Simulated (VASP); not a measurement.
# CuPd under changes of volume

One of the cells (13.676 Å³/atom); the others are scaled copies at fixed shape and fractional positions:

```
CELL_PARAMETERS angstrom
1.36355 0.78724 4.24690
-1.36355 0.78724 4.24690
0.00000 -1.57449 4.24690
ATOMIC_POSITIONS crystal
Pd 0.50000 0.50000 0.50000
Cu 0.00000 0.00000 0.00000
```

The cell comes from a database or a generator and needn't be the stable form of this composition.

```yaml
Program: VASP 6.6.1
Functional: PBEsol
Potentials_or_basis: VASP PAW PBE potentials, release 64 (Pd, Cu)
Cutoff: 520 eV
k_mesh: 11 × 11 × 11
Occupations: fermi-dirac, width 0.05 eV
Spin: no spin polarisation
```

| volume (Å³/atom) | energy over the lowest point (meV/atom) | pressure (GPa) |
| --- | --- | --- |
| 12.604 | 12.64 | 8.1 |
| 12.872 | ? | ? |
| 13.140 | 0.00 | -0.4 |
| 13.676 | 12.52 | -7.0 |
| 13.945 | 26.38 | -9.7 |
| 14.213 | 44.48 | -12.1 |

Question: What does the run at 12.872 Å³/atom give?

Answer: Energy over the lowest point 2.76 meV/atom; pressure 3.6 GPa.

Worked out: A Birch-Murnaghan fit of order 3 (a polynomial in V^(-2/3)) to the other rows has its minimum at 13.12 Å³/atom with B0 = V·E''(V) = 185 GPa and B' = 5.3 at fixed shape and positions, which overstates the stiffness. It gives 2.76 meV/atom at 12.872 Å³/atom, against the run's 2.76, and -dE/dV = 3.7 GPa, against 3.6.

Energies are extrapolated to zero smearing.

Caveats: the PAW data sets were made with another functional, which shifts forces and pressure a little.

Time and hardware: 6 timed runs behind this (PBEsol equation of state; inputs of 2 atoms) took 63 to 69 s of wall time each (median 66 s), on one MPI rank of Intel Xeon 6975P-C (Granite Rapids). Launch command: `mpirun -np 1 vasp_std > vasp.out`. The hosts were shared, so the times are rough.
